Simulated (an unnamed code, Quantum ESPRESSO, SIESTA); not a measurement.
**TiSi: 4 runs at one level of theory**

```
Ti Si
1.0
     3.79895    0.00000    0.00000
     0.00000    1.80670    2.13948
     0.00000   -1.80670    2.13948
Ti Si
1 1
Direct
  0.00000 0.04484 0.04484
  0.50000 0.55666 0.55666
```

The cell comes from a database or a generator and needn't be the stable form of this composition.

Alike in all runs: task band structure; functional PBEsol; k mesh 7 × 10 × 10; occupations fermi-dirac, width 0.05 eV; no spin polarisation; no spin-orbit coupling. Pressure is positive in compression and, in plane waves, holds the error of the finite cutoff, which the unnamed code's Pulay term estimates and takes out.

```tsv
program and potentials	plane-wave cutoff (eV)	notes	pressure (GPa)
Quantum ESPRESSO, PseudoDojo 0.4.1 SR PBEsol standard	1143	8 valence electrons an atom on average	?
unnamed code, PAW datasets made for the crystal	260	4 valence electrons an atom on average	-4.48
unnamed code, all-electron LAPW, scalar-relativistic	-	-	-4.48
SIESTA, files PseudoDojo sr-pbesol-0.4.1-standard, DZP (energy shift 0.003 Ry; two zetas on semicore shells)	-	atomic basis; 8 valence electrons an atom on average	-3.91
```

Q: Estimate from the other rows what the run with Quantum ESPRESSO, PseudoDojo 0.4.1 SR PBEsol standard gave.

A: Pressure -4.49 GPa. The other rows, which needn't bracket it: pressure -4.48 to -3.91.

Wall time of the runs with 2 atoms in the input: PBEsol band structure in the unnamed code (2 runs), 20 to 34 s each on one thread. They ran on various Arm Neoverse and Intel Xeon processors. The times give a sense of scale. The hosts were shared, and the unnamed code was a development build. The version of Quantum ESPRESSO was 7.5.
